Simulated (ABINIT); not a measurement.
**BP in ABINIT: the effect of functional**

The system is BP.

```xyz
4
Lattice="3.1883 0.0000 0.0000 -1.5942 2.7612 0.0000 0.0000 0.0000 5.2901" Properties=species:S:1:pos:R:3 pbc="T T T"
P     0.0000    1.8408    1.9816
P     1.5942    0.9204    4.6267
B     0.0000    1.8408    0.0022
B     1.5942    0.9204    2.6472
```

Measurements of this composition are mostly on another form, of space group No. 216.

Alike in all runs:

```yaml
Program: ABINIT 10.8.3 (patched build)
Task: band structure
k_mesh: 10 × 10 × 5
Occupations: fermi-dirac, width 0.05 eV
Spin: no spin polarisation
```

| functional | potentials or basis | cutoff | gap on the mesh (eV) |
| --- | --- | --- | --- |
| LDA | JTH PAW LDA v2.0 | 544 eV | 1.06 |
| PBEsol | JTH PAW PBE v2.0 | 544 eV | 1.01 |
| r2SCAN | JTH PAW PBE v2.0 | 653 eV | ? |
| TB-mBJ | JTH PAW LDA v2.0 | 653 eV | 1.90 |

What does the run with functional r2SCAN give?

gap on the mesh 1.36 eV.

Caveats: the mesh misses the band edges, which the band path finds closer together (some runs); the constant c of TB-mBJ comes from the pseudo density here, which moves gaps by up to 0.3 eV between sets of potentials (some runs).

Wall-clock times with 4 atoms in the input: LDA band structure, 41 s; PBEsol band structure, 50 s; r2SCAN band structure, 3.3 min; TB-mBJ band structure, 6.7 min. They ran on one thread of Arm Neoverse V1. Launch command: `abinit run.abi > log 2>&1`. Each time covers all that its run computed. The hosts were shared with other jobs.
